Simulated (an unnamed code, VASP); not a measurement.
**One calculation of CaF2, two programs**

```
Ca F
1.0
     3.43558    0.00000    0.00000
     0.00000    3.43558    0.00000
     0.00000    0.00000    3.60069
Ca F
1 2
Direct
  0.00000 0.00000 0.50000
  0.00000 0.50000 0.00000
  0.50000 0.00000 0.00000
```

Alike in both runs: task single point; functional PBE; k mesh 8 × 8 × 8; occupations gaussian, width 0.05 eV; no spin polarisation.

|  | VASP | unnamed code |
| --- | --- | --- |
| version | VASP 6.6.1 | unnamed code |
| potentials or method | VASP PAW PBE potentials, release 64 (Ca_sv, F) | scalar-relativistic, plane waves, PAW |
| plane-wave cutoff (eV) | 520 | 420 |
| valence electrons in the cell | 24 | 24 |

The unnamed code gave:

- gap on the k mesh at the Fermi level (eV): 2.64
- least direct gap on the mesh (eV): 3.19
- pressure (GPa): -0.7
- largest component of the traceless stress (GPa): 36.87

Problem. Estimate VASP's values.

Solution. gap on the k mesh at the Fermi level (eV): 2.63; least direct gap on the mesh (eV): 3.17; pressure (GPa): -0.6; largest component of the traceless stress (GPa): 36.73.

The functional is the same, so the differences come from potentials, cutoffs and numerics.

A k mesh can miss the band edges.
